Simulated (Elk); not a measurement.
## AlN in Elk: the effect of functional

Crystal: AlN.

```
Al N
1.0
     3.11300    0.00000    0.00000
    -1.55650    2.69594    0.00000
     0.00000    0.00000    4.98100
Al N
2 2
Direct
  0.66667 0.33333 0.50000
  0.33333 0.66667 0.00000
  0.66667 0.33333 0.88000
  0.33333 0.66667 0.38000
```

Alike in all runs:

```yaml
Program: Elk 11.2.3 (patched build)
Task: band structure
Potentials_or_basis: APW+lo
rgkmax: 8
k_mesh: 10 × 10 × 6
Occupations: fermi-dirac, width 0.05 eV
Spin: no spin polarisation
```

```csv
functional,gap on the mesh (eV)
PBE,4.22
PBEsol,?
TB-mBJ,5.55
```

**Question.** What does the run with functional PBEsol give?

**Answer.** gap on the mesh 4.14 eV.

Caveats: some core charge leaks from the spheres; this is a model potential without an energy functional, so only levels have meaning (some runs).

Timing: 3 timed runs behind this (inputs of 4 atoms) needed 1.7 to 4.6 min of wall time each, on 4 threads of AMD EPYC 7R43 (Zen 3). The hosts were shared with other jobs.
